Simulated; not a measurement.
**NbB2: how the free axis answers a strain**

NbB2, P6/mmm, a = 3.108 Å, c = 3.329 Å. The structure is a Materials Project entry; whether it is the stable form wasn't checked. The program: PBE, PAW, 420 eV, Γ-centred 15×15×12 mesh on 3 atoms, Gaussian smearing 0.10 eV; no spin polarisation. Series: biaxial strain in the a-b plane, c and atoms relaxed; x is the strain in per cent. y is the change of c in per cent of 3.329 Å.

```tsv
x (%)	y (%)
-4.5	?
-3.0	3.21
-1.5	1.33
0.0	0.00
1.5	-1.26
3.0	-2.33
4.5	-3.23
```

Fit y = c1 x + c2 x² to the other rows, say what c1 measures, and predict the missing y.

Least squares on the rows shown. y = −0.9150 x + 0.04475 x². With no stress along c, c1 = −2C13/C33 = -0.915. At x = -4.5 the fit asked for gives 5.02 %. The run gave 5.13 %, so the fit is 0.11 % too low, within twice the rms miss on the fitted rows (0.07 %).

Wall-clock times with 3 atoms in the input, where recorded: PBE single point, 3.1 s; PBE cell relaxation (6 runs), 12 to 20 s each. They ran on one thread (processor not recorded). This isn't a like-for-like benchmark. The program was a development build.
